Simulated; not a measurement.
Runs of the program on MgTe. Symmetry: P6_3/mmc, No. 194, hexagonal system. Conventional cell: a = 4.214 Å, b = 4.214 Å, c = 6.862 Å, α = 90.00°, β = 90.00°, γ = 120.00°. Te (site symmetry -6m2) is surrounded by 6 Mg at 2.98 Å. Mg (site symmetry -3m) has 6 Te at 2.98 Å as nearest neighbours. The cell comes from a database or a generator and needn't be the stable form of this composition.

| task | level | potentials or basis | k mesh | cutoff (eV) | smearing | basis error allowed | mesh quality | gap on the mesh (eV) | V0 of scaled cells (Å³/atom) | B0 (GPa) |
| --- | --- | --- | --- | --- | --- | --- | --- | --- | --- | --- |
| single point | PBE | all-electron LAPW, scalar-relativistic | 4 × 4 × 2 | 152 | fermi-dirac 0.03 eV | 0.002 eV/atom | coarse | 1.44 | - | - |
| phonons | PBE | all-electron LAPW, scalar-relativistic | 7 × 7 × 4 | 166 | fermi-dirac 0.05 eV | 0.002 eV/atom | not flagged | 1.06 | - | - |
| equation of state | LDA | all-electron LAPW, scalar-relativistic | 7 × 7 × 4 | - | fermi-dirac 0.05 eV | 0.002 eV/atom | not flagged | - | 25.00 | (a) |
| dielectric tensor | PBE | all-electron PAW datasets made for the crystal | 7 × 7 × 4 | 270 | fixed | - | not flagged | 1.06 | - | - |
| equation of state | PBEsol | all-electron LAPW, scalar-relativistic | 7 × 7 × 4 | - | fermi-dirac 0.05 eV | 0.002 eV/atom | not flagged | - | (b) | 50 |

Alike in all rows: no spin polarisation; cell as given.

Task: Fill in the values left out.

Result: (a) 53; (b) 25.77.

Caveats: some runs use coarse meshes; spin-orbit coupling is left out, which moves the levels of the heavy elements (some runs); an odd mesh through Γ misses points on the zone boundary, where band edges often lie (some runs); the cell was scaled at fixed shape and fractional positions, which overstates the stiffness of a crystal with free parameters, most of all of layers and chains (some runs).

A k mesh can miss the band edges, and the runs leave out spin-orbit coupling on Te.

The runs don't all hold the same shells in valence.

Cost: 5 timed runs behind this needed 4.9 s to 2.1 min of wall time each (median 41 s), on 2 threads of AMD EPYC 7R43 (Zen 3) or Intel Xeon at 2.7 GHz. Of these: PBE single point (4 atoms), 4.9 s; PBEsol equation of state (4 atoms), 39 s; LDA equation of state (4 atoms), 41 s; PBE phonon run, 97 s. Launch command of the longest: `dft run input.yaml --threads 2 --pin off --max-ram 6144MiB --backend cpu --events-out ev --progress --plain --runs-dir out`. This isn't a like-for-like benchmark. The hosts were shared, so the times are rough. The program was a development build.
